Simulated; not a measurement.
# NbAs2: convergence and cost

An exercise on one series of results from a longer session: the logs are not shown, and one member is left open.

Computed with an electronic-structure code (DFT PBE, scalar-relativistic, plane waves, PAW for the base; runs at other levels say so in their headings and inputs, unless a step's input says otherwise).

## The system as given

It takes space group C2 (No. 5, monoclinic). The conventional cell has a = 9.357 Å, b = 3.382 Å, c = 7.792 Å, α = 90.00°, β = 119.46°, γ = 90.00°. Nb (site symmetry 1) has 8 As at 2.54 to 2.82 Å as nearest neighbours. As (site symmetry 1) is surrounded by 3 As at 2.45 to 2.84 Å and 3 Nb at 2.54 to 2.82 Å. Around As (site symmetry 1) lie 5 Nb at 2.66 to 2.75 Å.

As a file:

```cif
data_structure
_symmetry_space_group_name_H-M 'C2'
_symmetry_Int_Tables_number 5
_cell_length_a 9.3570
_cell_length_b 3.3823
_cell_length_c 7.7920
_cell_angle_alpha 90.000
_cell_angle_beta 119.460
_cell_angle_gamma 90.000
_cell_volume 214.72
loop_
_atom_site_label
_atom_site_type_symbol
_atom_site_symmetry_multiplicity
_atom_site_Wyckoff_symbol
_atom_site_fract_x
_atom_site_fract_y
_atom_site_fract_z
_atom_site_occupancy
Nb1 Nb 4 c 0.84440 0.00000 0.30440 1
As1 As 4 c 0.63990 0.56700 0.02570 1
As2 As 4 c 0.09480 0.48800 0.39280 1
```

The structure comes from the Crystallography Open Database; it is used as listed.

The first run:

The input, input.yaml:

```yaml
crystal:
  lattice:
    - [4.6785, -1.69115, 0.0]
    - [4.6785, 1.69115, 0.0]
    - [-3.83223, 0.0, 6.78449]
  atoms:
    - { symbol: Nb, position: [0.8444, 0.8444, 0.3044] }
    - { symbol: Nb, position: [0.1556, 0.1556, 0.6956] }
    - { symbol: As, position: [0.0729, 0.2069, 0.0257] }
    - { symbol: As, position: [0.7931, 0.9271, 0.9743] }
    - { symbol: As, position: [0.6068, 0.5828, 0.3928] }
    - { symbol: As, position: [0.4172, 0.3932, 0.6072] }
basis:
  ecutwfc: 420
kpoints:
  mp_grid: { grid: [6, 6, 4] }
hamiltonian:
  xc: pbe
scf:
  occupations: { method: gaussian, width: 0.1 }
output:
  forces: true
  stress: true
  eigenvalues: true
```

Command:

```sh
dft run input.yaml --threads 1 --pin off --max-ram 2560MiB --backend cpu --events-out ev --progress --plain --runs-dir out
```

Among the steps run: Quick check of gap, pressure and forces; The base run; Functional set to LDA; Functional set to PBEsol; Functional: r2SCAN.

One of the session's tables, all rows but one given; the rest of the session is left out.

It belongs to the step «The sweep of the functional side by side». 

```
functional  largest force (eV/Å)
       PBE                 1.049
       LDA                     ?
    PBEsol                 1.017
    r2SCAN                 1.097
```

**Question.** Estimate the row for LDA.

The run gave: largest force (eV/Å): 0.988. In the column «largest force (eV/Å)» it is the lowest.

To keep in mind: The listed cell is far from this method's equilibrium (4.8 GPa, forces up to 1.05 eV/Å), so its values are not those of the relaxed crystal.

Wall times with 6 atoms in the input, where recorded: PBE single point (2 runs), 11 to 83 s each; LDA single point, 50 s; PBEsol single point, 66 s; r2SCAN single point, 1.7 min; PBE single point with spin-orbit coupling, 12 min. They ran on one thread of Intel Xeon 6975P-C (Granite Rapids). The times give a sense of scale, and aren't a controlled comparison. The hosts were shared with other jobs. The program was a development build.
